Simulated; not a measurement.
The system is FeAgO2.

```
Ag Fe O
1.0
     1.51955    0.87731    6.19667
    -1.51955    0.87731    6.19667
     0.00000   -1.75463    6.19667
Ag Fe O
1 1 2
Direct
  0.00000 0.00000 0.00000
  0.50000 0.50000 0.50000
  0.88880 0.88880 0.88880
  0.11120 0.11120 0.11120
```

```yaml
Program: an electronic-structure code
Task: relaxation of cell and atoms
Functional: BLYP
Dispersion: D4
Potentials_or_basis: built-in PAW
Cutoff: "420 eV (not typed: the program's choice for these potentials)"
k_mesh: 10 × 10 × 10
Occupations: fermi-dirac, width 0.05 eV
Spin: collinear spin, ferromagnetic start
Starting_moments: "[0.0, 3.0, 0.0, 0.0] μB"
```

At the start: volume 12.39 Å³/atom.

Question: Where does the relaxation end?

Answer: It ends after 17 steps and the volume is 12.28 Å³/atom (-0.9 %); space group R-3m (No. 166, to 0.05 Å); moment 1.00 μB per cell.

The path:
| step | energy change (eV) | largest force (eV/Å) | volume (Å³) |
| --- | --- | --- | --- |
| 1 | 0.0000 | 0.0600 | 49.57 |
| 2 | -0.0125 | 0.1514 | 49.31 |
| 3 | -0.0157 | 0.0346 | 49.21 |
| 4 | -0.0156 | 0.0829 | 49.34 |
| 5 | -0.0161 | 0.0666 | 49.34 |
| 6 | -0.0957 | 7.1139 | 49.16 |
| 7 | -0.1488 | 1.4135 | 49.33 |
| 8 | -0.2115 | 0.3555 | 49.70 |
| 9 | -0.2188 | 0.3986 | 49.48 |
| 10 | -0.2276 | 0.2821 | 48.93 |
| 11 | -0.2287 | 0.1836 | 49.07 |
| 12 | -0.2290 | 0.1191 | 49.11 |
| 13 | -0.2293 | 0.0542 | 49.11 |
| 14 | -0.2293 | 0.0035 | 49.11 |
| 15 | -0.2293 | 0.0099 | 49.12 |
| 16 | -0.2293 | 0.0058 | 49.12 |
| 17 | -0.2275 | 0.0061 | 49.12 |

Final structure:
```cif
data_structure
_symmetry_space_group_name_H-M 'P 1'
_symmetry_Int_Tables_number 1
_cell_length_a 6.4028
_cell_length_b 6.4028
_cell_length_c 6.4028
_cell_angle_alpha 27.418
_cell_angle_beta 27.418
_cell_angle_gamma 27.418
_cell_volume 49.12
loop_
_atom_site_label
_atom_site_type_symbol
_atom_site_fract_x
_atom_site_fract_y
_atom_site_fract_z
_atom_site_occupancy
Ag1 Ag 0.00000 0.00000 0.00000 1
Fe1 Fe 0.50000 0.50000 0.50000 1
O1 O 0.88522 0.88522 0.88522 1
O2 O 0.11478 0.11478 0.11478 1
```

Caveat: the plane-wave basis is chosen anew once the cell has moved, so the energies of steps on either side of that aren't comparable; the pressure holds a Pulay correction of +0.7 GPa for the finite cutoff; a cell with one magnetic atom can't hold antiferromagnetic order, which such compounds often take; pairwise dispersion overbinds metals, which lowers pressure and volume; the PAW data sets come from PBE, with cores solved anew for the run's functional, which leaves a small shift of forces and pressure.

Time and hardware: the BLYP+D4 cell relaxation behind this (4 atoms in its input) took 3.4 min on 2 threads of Intel Xeon 6975P-C (Granite Rapids), with a peak memory of 0.65 GiB. Command: `dft run input.yaml --threads 2 --pin off --max-ram 5632MiB --backend cpu --events-out ev --progress --plain --runs-dir out`. The host was shared, so the time is rough. The program was a development build.
